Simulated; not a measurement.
## Mn$_{3}$SnN, single point

The cell (5 atoms) is Mn$_{3}$SnN as an experimental structure (space group Pm-3m). Source: COD entry 1009050; the sample's temperature and pressure aren't taken into account, and it need not be the stable phase.

These are results of a development build ahead of 0.2.0, DFT, PBE, PAW, plane waves, scalar-relativistic, not measurements.

Input file:

```yaml
crystal:
  lattice:
    - [4.06, 0.0, 0.0]
    - [0.0, 4.06, 0.0]
    - [0.0, 0.0, 4.06]
  atoms:
    - { symbol: Sn, position: [0.0, 0.0, 0.0] }
    - { symbol: Mn, position: [0.0, 0.5, 0.5], spin: 4.5, spin_axis: [1.165, 0.0, 4.347] }
    - { symbol: Mn, position: [0.5, 0.0, 0.5], spin: 4.5, spin_axis: [-1.165, 0.0, 4.347] }
    - { symbol: Mn, position: [0.5, 0.5, 0.0], spin: 4.5, spin_axis: [1.165, 0.0, 4.347] }
    - { symbol: "N", position: [0.5, 0.5, 0.5] }
hamiltonian:
  xc: pbe
  pseudopotentials: { kind: paw }
  noncollinear_xc: multicollinear
basis:
  ecutwfc: 420
kpoints:
  mp_grid: { grid: [4, 4, 4] }
scf:
  occupations: { method: fermi_dirac, width: 0.05 }
  lower_state_search: "off"
  max_iter: 150
output:
  forces: true
  stress: true
  write_density: true
  write_potential: true
  elf: true
  volumetric_format: npy
magnetization:
  noncollinear: true
```

Launched as:
```sh
dft run input.yaml --threads 4 --pin off --max-ram 9216MiB --backend cpu --events-out ev --progress --plain --runs-dir out
```

Program output, abridged:

```
Pseudopotentials: kind: paw
Pseudopotential: Sn, paw, valence charge 14, recommended cutoff 420 eV (normal), Sn.paw
Pseudopotential: Mn, paw, valence charge 15, recommended cutoff 420 eV (normal), Mn.paw
Pseudopotential: N, paw, valence charge 5, recommended cutoff 420 eV (normal), N.paw
Functional definition: PBE
Crystal: 5 atoms, lattice volume = 66.923 Å³
Basis set: ecut = 420 eV, 1357 PW (Γ), exchange–correlation on 60×60×60 points (8 copies of the dense FFT grid, shifted against one another)
Bands: 78, of which v1, the nominal top of the filled ones, is band 64 counted from 1 (63 counted from 0)
Symmetry: 16 space group operations + 16 with time reversal
Moments: of one size on atoms that these operations exchange, one fixing the others by the rotation that the starting moments gave each, and all in one plane where the starting moments lie in one or along one axis (crystal.symmetry.detect: false holds none)
k-points: 18 of 64
Non-local potential: Sn, projectors of the file, l = 0: 2, l = 1: 2, l = 2: 2, l = 3: 2
Non-local potential: Mn, projectors of the file, l = 0: 3, l = 1: 2, l = 2: 3, l = 3: 1
Non-local potential: N, projectors of the file, l = 0: 2, l = 1: 2, l = 2: 1
Initial density: superposition of atomic densities (chi_scale 0.1, normalization cell, long waves kept (reshape's long-wave potential 0.01 eV rms))
Starting moments: Σ|m| = 13.5 μB on 3 of 5 sites
Initial wavefunctions: pseudopotential atomic-orbital guess
Functional: x = pbe(κ = 0.804, μ = 0.2195149727645171), c = pbe(β = 0.06672455060314922)
SCF iter   1: F=—  HF=-18104.516794 eV  |F-HF|=—  |Δ(HF+E_count)|=         —  Δρ=1.40e-1  dr2=7.35e0  dr2_m=3.18e0  ethr=3.10e-3  |M|=9.67e0 ∫|m|=1.03e1 μB  |m|>n=0.0e0 m-floor=0.0e0 τ_xc=4.4e-2 mc-row=0.0e0  β_m=0.30  ⟨swp⟩=6.1  Hψ=4771  notcnv=0  defer=1
preconditioner: auto → Kerker (q_TF=auto, 2.708 Å⁻¹)  [metal: Δε(μ)=0.040 eV  Ē_g=9.490 eV  σ=0.050 eV  W_gap=0.20  n_scr=26 (ndim 8)  ℏωp=28.7 eV  f_vac=0.000  D(μ)=4.56/eV (n_scr^D=56)]
spin=Noncollinear: Kerker preconditioning applied to the charge; magnetization (m_x, m_y, m_z) channels mix plain (no charge-response kernel on spin).
SCF iter   2: F=—  HF=-18104.208223 eV  |F-HF|=—  |Δ(HF+E_count)|=   3.09e-1  Δρ=1.15e-1  dr2=1.04e0  dr2_m=2.14e0  ethr=3.10e-3  |M|=9.53e0 ∫|m|=1.02e1 μB  |m|>n=0.0e0 m-floor=0.0e0 τ_xc=4.0e-2 mc-row=0.0e0  β_m=0.30  ⟨swp⟩=3.4  Hψ=2663  notcnv=0  defer=24
SCF iter   3: F=—  HF=-18104.481105 eV  |F-HF|=—  |Δ(HF+E_count)|=   2.73e-1  Δρ=9.34e-2  dr2=3.02e-1  dr2_m=1.39e0  ethr=1.62e-3  |M|=9.34e0 ∫|m|=1.01e1 μB  |m|>n=0.0e0 m-floor=0.0e0 τ_xc=4.1e-2 mc-row=0.0e0  β_m=0.30  ⟨swp⟩=2.4  Hψ=1817  notcnv=0  defer=23
SCF iter   4: F=—  HF=-18104.642205 eV  |F-HF|=—  |Δ(HF+E_count)|=   1.61e-1  Δρ=7.02e-2  dr2=2.94e-2  dr2_m=7.77e-1  ethr=4.72e-4  |M|=9.24e0 ∫|m|=1.00e1 μB  |m|>n=0.0e0 m-floor=0.0e0 τ_xc=4.6e-2 mc-row=0.0e0  β_m=0.30  ⟨swp⟩=3.0  Hψ=2631  notcnv=0  defer=23
SCF iter   5: F=—  HF=-18104.771867 eV  |F-HF|=—  |Δ(HF+E_count)|=   1.30e-1  Δρ=5.77e-2  dr2=1.53e-2  dr2_m=5.21e-1  ethr=4.59e-5  |M|=9.06e0 ∫|m|=9.90e0 μB  |m|>n=0.0e0 m-floor=0.0e0 τ_xc=5.2e-2 mc-row=0.0e0  β_m=0.30  ⟨swp⟩=2.4  Hψ=2641  notcnv=0  defer=23
SCF iter   6: F=—  HF=-18104.847225 eV  |F-HF|=—  |Δ(HF+E_count)|=   7.54e-2  Δρ=4.72e-2  dr2=4.56e-3  dr2_m=3.47e-1  ethr=2.39e-5  |M|=8.92e0 ∫|m|=9.80e0 μB  |m|>n=0.0e0 m-floor=0.0e0 τ_xc=5.8e-2 mc-row=0.0e0  β_m=0.30  ⟨swp⟩=2.2  Hψ=2534  notcnv=0  defer=23
SCF iter   7: F=—  HF=-18104.893221 eV  |F-HF|=—  |Δ(HF+E_count)|=   4.60e-2  Δρ=3.84e-2  dr2=1.32e-3  dr2_m=2.30e-1  ethr=7.13e-6  |M|=8.80e0 ∫|m|=9.71e0 μB  |m|>n=0.0e0 m-floor=0.0e0 τ_xc=6.4e-2 mc-row=0.0e0  β_m=0.30  ⟨swp⟩=2.1  Hψ=2683  notcnv=0  defer=23
SCF iter   8: F=—  HF=-18104.925461 eV  |F-HF|=—  |Δ(HF+E_count)|=   3.22e-2  Δρ=3.35e-2  dr2=1.73e-3  dr2_m=1.77e-1  ethr=2.06e-6  |M|=8.67e0 ∫|m|=9.62e0 μB  |m|>n=0.0e0 m-floor=0.0e0 τ_xc=6.9e-2 mc-row=0.0e0  β_m=0.30  ⟨swp⟩=2.3  Hψ=2750  notcnv=0  defer=23
Mixer restart at iter 8: flushing history
spin-set hold released at iteration 8 (site moments contracting): the magnetisation degrees of freedom join the quasi-Newton model from the next iteration; the mixer history was flushed
SCF iter   9: F=—  HF=-18104.946907 eV  |F-HF|=—  |Δ(HF+E_count)|=   2.14e-2  Δρ=2.88e-2  dr2=1.53e-3  dr2_m=1.33e-1  ethr=2.06e-6  |M|=8.56e0 ∫|m|=9.54e0 μB  |m|>n=0.0e0 m-floor=0.0e0 τ_xc=7.4e-2 mc-row=0.0e0  β_m=0.38  ⟨swp⟩=2.0  Hψ=2700  notcnv=0  defer=23
[... 31 iterations left out ...]
SCF iter  41: F=—  HF=-18105.438828 eV  |F-HF|=—  |Δ(HF+E_count)|=   2.44e-4  Δρ=3.73e-4  dr2=7.90e-5  dr2_m=3.84e-5  ethr=1.10e-7  |M|=3.08e0 ∫|m|=9.46e0 μB  |m|>n=0.0e0 m-floor=0.0e0 τ_xc=2.2e-2 mc-row=0.0e0  β_m=0.77  ⟨swp⟩=2.6  Hψ=2610  notcnv=0  defer=34
SCF iter  42: F=—  HF=-18105.438869 eV  |F-HF|=—  |Δ(HF+E_count)|=   4.11e-5  Δρ=7.14e-4  dr2=1.17e-4  dr2_m=9.25e-5  ethr=1.10e-7  |M|=3.08e0 ∫|m|=9.46e0 μB  |m|>n=0.0e0 m-floor=0.0e0 τ_xc=1.9e-2 mc-row=0.0e0  β_m=0.77  ⟨swp⟩=2.0  Hψ=2520  notcnv=0  defer=34
SCF iter  43: F=—  HF=-18105.439589 eV  |F-HF|=—  |Δ(HF+E_count)|=   7.20e-4  Δρ=3.50e-3  dr2=6.32e-5  dr2_m=2.06e-3  ethr=1.10e-7  |M|=3.08e0 ∫|m|=9.46e0 μB  |m|>n=0.0e0 m-floor=0.0e0 τ_xc=2.6e-2 mc-row=0.0e0  β_m=0.43  ⟨swp⟩=2.0  Hψ=2456  notcnv=0  defer=34  recentre
SCF iter  44: F=—  HF=-18105.438900 eV  |F-HF|=—  |Δ(HF+E_count)|=   6.90e-4  Δρ=2.67e-4  dr2=5.33e-5  dr2_m=1.53e-5  ethr=9.87e-8  |M|=3.08e0 ∫|m|=9.46e0 μB  |m|>n=0.0e0 m-floor=0.0e0 τ_xc=1.3e-2 mc-row=0.0e0  β_m=0.51  ⟨swp⟩=2.0  Hψ=1839  notcnv=0  defer=34
SCF iter  45: F=—  HF=-18105.438924 eV  |F-HF|=—  |Δ(HF+E_count)|=   2.43e-5  Δρ=1.89e-4  dr2=3.18e-5  dr2_m=6.13e-6  ethr=8.32e-8  |M|=3.08e0 ∫|m|=9.46e0 μB  |m|>n=0.0e0 m-floor=0.0e0 τ_xc=1.0e-2 mc-row=0.0e0  β_m=0.37  ⟨swp⟩=2.1  Hψ=2237  notcnv=0  defer=33
SCF iter  46: F=—  HF=-18105.438947 eV  |F-HF|=—  |Δ(HF+E_count)|=   2.31e-5  Δρ=1.17e-4  dr2=7.45e-7  dr2_m=2.31e-6  ethr=4.96e-8  |M|=3.08e0 ∫|m|=9.46e0 μB  |m|>n=0.0e0 m-floor=0.0e0 τ_xc=6.6e-3 mc-row=0.0e0  β_m=0.88  ⟨swp⟩=2.1  Hψ=2535  notcnv=0  defer=33
SCF iter  47: F=—  HF=-18105.438965 eV  |F-HF|=—  |Δ(HF+E_count)|=   1.83e-5  Δρ=6.51e-5  dr2=2.29e-6  dr2_m=5.58e-7  ethr=1.16e-9  |M|=3.08e0 ∫|m|=9.46e0 μB  |m|>n=0.0e0 m-floor=0.0e0 τ_xc=1.8e-3 mc-row=0.0e0  β_m=0.94  ⟨swp⟩=3.6  Hψ=3912  notcnv=0  defer=33
SCF iter  48: F=—  HF=-18105.438967 eV  |F-HF|=—  |Δ(HF+E_count)|=   1.44e-6  Δρ=5.13e-5  dr2=1.95e-6  dr2_m=1.93e-7  ethr=1.16e-9  |M|=3.08e0 ∫|m|=9.46e0 μB  |m|>n=0.0e0 m-floor=0.0e0 τ_xc=1.5e-3 mc-row=0.0e0  β_m=0.97  ⟨swp⟩=3.3  Hψ=3580  notcnv=0  defer=33
SCF iter  49: F=—  HF=-18105.438967 eV  |F-HF|=—  |Δ(HF+E_count)|=   6.31e-7  Δρ=4.01e-5  dr2=1.28e-6  dr2_m=4.22e-8  ethr=1.16e-9  |M|=3.08e0 ∫|m|=9.46e0 μB  |m|>n=0.0e0 m-floor=0.0e0 τ_xc=5.2e-4 mc-row=0.0e0  β_m=0.92  ⟨swp⟩=2.8  Hψ=2789  notcnv=0  defer=33
SCF iter  50: F=-18105.438967 eV  HF=-18105.438967 eV  |F-HF|=5.02e-8  |Δ(HF+E_count)|=   4.90e-8  Δρ=1.05e-5  dr2=5.19e-8  dr2_m=2.33e-8  ethr=1.56e-10  |M|=3.08e0 ∫|m|=9.46e0 μB  |m|>n=0.0e0 m-floor=0.0e0 τ_xc=4.3e-4 mc-row=0.0e0  ⟨swp⟩=12.9  Hψ=9742  notcnv=0
SCF 1 converged in 50 iterations: F = -18105.438967 eV  dr2 = 5.19e-8
  greatest PAW one-centre occupation: 1.000 electrons in one spin orbital (limit 2), on the Mn atom at site 1 (counted from 0), in its partial waves of l = 1
SCF converged after 50 iterations
Magnetization: |M| = 3.0783 μB,  M = (+2.9620, +0.0000, +0.8381) μB
Absolute magnetization: 9.4712 μB (∫|m|, with the PAW one-centre terms)
  site 0: m = (-0.0371, +0.0000, -0.0104) μB, |m| = 0.0385 μB  (R = 1.18 Å)
  site 1: m = (+2.5582, -0.0000, +0.7277) μB, |m| = 2.6597 μB  (R = 0.84 Å)
  site 2: m = (-2.4616, -0.0000, -0.7042) μB, |m| = 2.5603 μB  (R = 0.84 Å)
  site 3: m = (+2.5582, -0.0000, +0.7277) μB, |m| = 2.6597 μB  (R = 0.84 Å)
  site 4: m = (-0.0283, -0.0000, -0.0080) μB, |m| = 0.0294 μB  (R = 0.84 Å)
Free energy (F): -18105.438967 eV
Harris-Foulkes:  -18105.438967 eV  (|F-HF|=5.02e-8)
Internal energy: -18105.401076 eV  (E = F + TS)
E sigma→0 (E₀):  -18105.420022 eV
Entropy (-TS):   -0.037891 eV (-7.578 meV/atom)
Fermi energy:    15.771340 eV
--- Per-component energies (eV) ---
  E_band       = -668.999319
  E_kinetic    = 1233.256961
  E_local      = -6547.292671  (includes V_loc(G=0)·N_el)
  E_nonlocal   = 750.888389
  E_hartree    = 2895.400032
  E_xc         = -781.736854
  E_vxc        = -606.867043  (∫ρ·V_xc dr)
  E_paw        = -8175.832624  (= ΣΔE_a)
  E_vpaw       = -1289.788979  (= ΣTr[D̂ρ^β])
  E_aug_tail   = 0.000064  (compensation charges beyond the density's cutoff)
  E_ewald      = -7480.084373
  E_smearing   = -0.037891  (= −TS)
  E_closure    = 0.000000  (closes the sum)
  Σ components = -18105.438967   (vs F -18105.438967, Δ=0.00e0)
--- Forces (eV/Å), atoms counted from 1 ---
  atom   1  Sn    -0.00000000     0.00000000     0.00000000
  atom   2  Mn     0.00000000     0.00000000     0.00000000
  atom   3  Mn    -0.00000000     0.00000000     0.00000000
  atom   4  Mn    -0.00000000     0.00000000     0.00000000
  atom   5  N      0.00000000     0.00000000     0.00000000
  max |Σ_I F_I| component: 1.09e-26 eV/Å
--- Stress (GPa, compression-positive) ---
       -5.319363       0.000000       0.000000
        0.000000      -3.693805       0.000000
        0.000000       0.000000      -5.319363
  P = ⅓ Tr σ = -4.7775 GPa (-47.775 kbar)
--- Band table (eV; the first three rows and the last of 18) ---
k-point 0: bands = ["-64.9744", "-64.9669", "-64.9506", "-61.8567", "-61.7282", "-61.7099", "-33.8666", "-33.8481", "-33.7765", "-33.7251", "-33.7251", "-33.7137", "-33.7137", "-33.6123", "-33.6123", "-30.8675", "-30.7381", "-30.7381", "-30.5969", "-30.5969", "-30.5471", "-30.5278", "-30.3888", "-30.3888", "-5.6807", "-5.6620", "-5.6620", "-5.6606", "-5.6499", "-5.6499", "-5.6499", "-5.6491", "-5.6467", "-5.6442", "-0.5704", "-0.5624", "6.0326", "6.0789", "11.0217", "11.0979", "11.0979", "11.1302", "11.1302", "11.1644", "12.2354", "12.3478", "12.5884", "12.6121", [...]
k-point 1: bands = ["-64.9743", "-64.9644", "-64.9529", "-61.8567", "-61.7255", "-61.7125", "-33.8637", "-33.8506", "-33.7762", "-33.7255", "-33.7251", "-33.7048", "-33.7041", "-33.6226", "-33.6219", "-30.8678", "-30.7366", "-30.7347", "-30.5982", "-30.5970", "-30.5443", "-30.5307", "-30.3931", "-30.3921", "-5.6755", "-5.6622", "-5.6613", "-5.6519", "-5.6500", "-5.6492", "-5.6467", "-5.6443", "-5.6397", "-5.6358", "-0.3626", "-0.3595", "6.2821", "6.3287", "10.0624", "10.2541", "10.7497", "10.8717", "11.0376", "11.1097", "11.9321", "12.2009", "12.5485", "12.5820", [...]
k-point 2: bands = ["-64.9743", "-64.9587", "-64.9587", "-61.8566", "-61.7190", "-61.7189", "-33.8574", "-33.8566", "-33.7759", "-33.7258", "-33.7251", "-33.6928", "-33.6914", "-33.6360", "-33.6345", "-30.8682", "-30.7351", "-30.7314", "-30.5994", "-30.5970", "-30.5379", "-30.5375", "-30.3974", "-30.3955", "-5.6713", "-5.6624", "-5.6606", "-5.6501", "-5.6485", "-5.6480", "-5.6468", "-5.6445", "-5.6247", "-5.6213", "-0.1430", "-0.1256", "6.4748", "6.5423", "9.9840", "10.2725", "10.3027", "10.4991", "10.5458", "10.6787", "10.9899", "11.0592", "12.4119", "12.4768", "12.6123", [...]
k-point 17: bands = ["-64.9742", "-64.9586", "-64.9586", "-61.8566", "-61.7189", "-61.7189", "-33.8584", "-33.8584", "-33.7794", "-33.7527", "-33.7261", "-33.7261", "-33.6842", "-33.6346", "-33.5867", "-30.8684", "-30.7998", "-30.6664", "-30.5979", "-30.5979", "-30.5383", "-30.5383", "-30.4528", "-30.3407", "-5.6775", "-5.6775", "-5.6658", "-5.6658", "-5.6627", "-5.6596", "-5.6329", "-5.6127", "-5.6033", "-5.6022", "0.6805", "0.7043", "8.0813", "8.1714", "8.6542", "8.6542", "8.6701", "8.8076", "8.8941", "8.8941", "12.4154", "12.4154", "12.4287", "12.4529", "12.4529", [...]
```

The mesh is too coarse to rank close states of a metal with certainty: differences of some tens of meV/atom may change, at times in sign. The program warns that the starting moments weren't kept.

The run took 22 s on 4 threads of AMD EPYC 9R14 (Zen 4) (shared host), peak memory 0.7 GiB.
